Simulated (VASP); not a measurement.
# InP: molecular dynamics with a thermostat, by thermostat

InP, F-43m (no. 216), 24 atoms in the cell. PBEsol, molecular dynamics; PAW potentials In, P (PBE set).

| Thermostat | Mean temperature (K) | Rise of the mean potential energy above the start (meV/atom) | Electronic steps per ionic step after the first | Time (s) |
|---|---|---|---|---|
| none (NVE) | 150 | 18.6 | 4.0 | 783 |
| Nose, MDALGO 0, SMASS 0 | 301 | 50.6 | 4.0 | 771 |
| Nose-Hoover, SMASS 0 | 307 | 44.5 | 4.0 | 876 |
| Nose-Hoover, SMASS 5 | 330 | 40.3 | 4.0 | 970 |
| Andersen, probability 0.5 | 226 | 29.4 | 5.5 | 1144 |
| Andersen, probability 0.05 | 233 | 28.3 | 4.8 | 980 |
| Langevin, friction 50/ps | 296 | 33.4 | 5.0 | 1024 |
| Langevin, friction 5/ps | 272 | 33.1 | 5.1 | 1063 |
| Nose-Hoover chain of 3, period 40 steps | 287 | 36.4 | 4.0 | 837 |
| Nose-Hoover chain of 1, period 40 steps | 436 | 62.6 | 4.0 | 858 |
| CSVR, period 5 steps | 308 | 45.9 | 4.0 | 917 |

Limits: 390 fs of 24 atoms are too short for converged averages; row 5: redrawing many velocities at each step lowers the printed temperature under the true one.

## Input of the first row

INCAR:
```
  GGA = PS
  PREC = Normal
  ENCUT = 260
  EDIFF = 1E-5
  NELMIN = 4
  NELM = 60
  ALGO = Normal
  LREAL = Auto
  LASPH = True
  ISMEAR = 0
  SIGMA = 0.05
  ISYM = 0
  LWAVE = False
  LCHARG = False
  IBRION = 0
  NSW = 195
  POTIM = 2.0
  TEBEG = 300
  TEEND = 300
  ISIF = 2
  RANDOM_SEED = 877172 0 0
  MDALGO = 1
  ANDERSEN_PROB = 0.0
  KPAR = 2
  NCORE = 4
```

KPOINTS:
```
k-points
0
Monkhorst-Pack
  2 2 1
```

POSCAR:
```
InP
1.0
    0.0000000000      5.8610000000      5.8610000000
    5.8610000000      0.0000000000      5.8610000000
    8.7915000000      8.7915000000      0.0000000000
In P
12 12
Direct
    0.0000000000      0.0000000000      0.0000000000
    0.0000000000      0.0000000000      0.3333333333
    0.0000000000      0.0000000000      0.6666666667
    0.0000000000      0.5000000000      0.0000000000
    0.0000000000      0.5000000000      0.3333333333
    0.0000000000      0.5000000000      0.6666666667
    0.5000000000      0.0000000000      0.0000000000
    0.5000000000      0.0000000000      0.3333333333
    0.5000000000      0.0000000000      0.6666666667
    0.5000000000      0.5000000000      0.0000000000
    0.5000000000      0.5000000000      0.3333333333
    0.5000000000      0.5000000000      0.6666666667
    0.3750000000      0.3750000000      0.2500000000
    0.3750000000      0.3750000000      0.5833333333
    0.3750000000      0.3750000000      0.9166666667
    0.3750000000      0.8750000000      0.2500000000
    0.3750000000      0.8750000000      0.5833333333
    0.3750000000      0.8750000000      0.9166666667
    0.8750000000      0.3750000000      0.2500000000
    0.8750000000      0.3750000000      0.5833333333
    0.8750000000      0.3750000000      0.9166666667
    0.8750000000      0.8750000000      0.2500000000
    0.8750000000      0.8750000000      0.5833333333
    0.8750000000      0.8750000000      0.9166666667
```

Commands:
```
cat potpaw_PBE.64/In/POTCAR potpaw_PBE.64/P/POTCAR > POTCAR
mpirun -np 8 vasp_std > vasp.out
```

Changes of the last row against the first:
```
- MDALGO = 1
- ANDERSEN_PROB = 0.0
+ MDALGO = 5
+ CSVR_PERIOD = 5
```

VASP 6.6.1 took 783 s on 8 cores (Intel Xeon Platinum 8259CL @ 2.50GHz (Skylake/Cascade Lake)), a shared host.
